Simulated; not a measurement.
A crystal relaxed with r2SCAN+rVV10 in a PAW code has space group P2_1/c (No. 14) and a = 6.530 Å, b = 7.465 Å, c = 11.363 Å, β = 124.0°.

```tsv
atom	site	x	y	z
Sn	4e	0.2606	0.8614	0.2183
P	4e	0.3743	0.3914	0.4305
Xx	4e	0.2047	0.1910	0.0274
Xx	4e	0.5983	0.3042	0.9413
Xx	4e	0.8634	0.9985	0.2634
```

With r2SCAN the valence top lies at k = (0.130, 0.349, -0.089) and the conduction bottom at Y₂, 1.82 eV higher; the smallest vertical gap, at Y₂, is 2.00 eV. With HSE06 the valence top lies at k = (0.130, 0.349, -0.089) and the conduction bottom at Y₂, 2.22 eV higher; the smallest vertical gap, at Y₂, is 2.40 eV. Meshes: r2SCAN 6×4×4, HSE06 4×2×2. r2SCAN's ε∞ is 8.4, 7.2 and 7.9 along x, y and z.

Question: Which element is Xx?
A. Te
B. Se
C. S
D. O

Answer: C. Xx is S: SnPS₃ (P2_1/c) from a database structure. Sn has 7 S at 2.74–3.36 Å; P has 3 S at 2.02–2.05 Å and 1 P at 2.22 Å; S has 1 P at 2.05 Å and 3 Sn at 2.78–3.30 Å; S has 1 P at 2.02 Å and 2 Sn at 2.74–3.36 Å; S has 1 P at 2.02 Å and 2 Sn at 2.87–3.09 Å.

No spin polarisation and no zero-point or thermal motion.

No spin-orbit coupling is included; it can move band edges with weight on the heavy atoms by tenths of an eV.

Where an edge lies off the special points, it is a point of the mesh or the k point where a search put PBE's edge or least direct gap, reused for the other functionals, whose own edges may lie a little apart.

Coordinates of k points refer to the reciprocal vectors of the primitive cell of the runs.

The meshes of the hybrids are coarse, so their gaps aren't converged to the digits shown.

For a response run the program warns that the ground state's bands aren't all converged, so ε∞ carries an extra error.

Run times: 7 timed runs behind this (inputs of 20 atoms) took 37 s to 7 min of wall time each (median 3.6 min), on one NVIDIA H100 GPU, with 2 threads of AMD EPYC 7R13 (Zen 3). For example: PBE band structure, 37 s; r2SCAN single point, 38 s; HSE06 single point, 3.6 min; r2SCAN+rVV10 relaxation, 4.9 min. Each time covers all that its run computed. The hosts were shared, so the times are rough. The program was a development build.
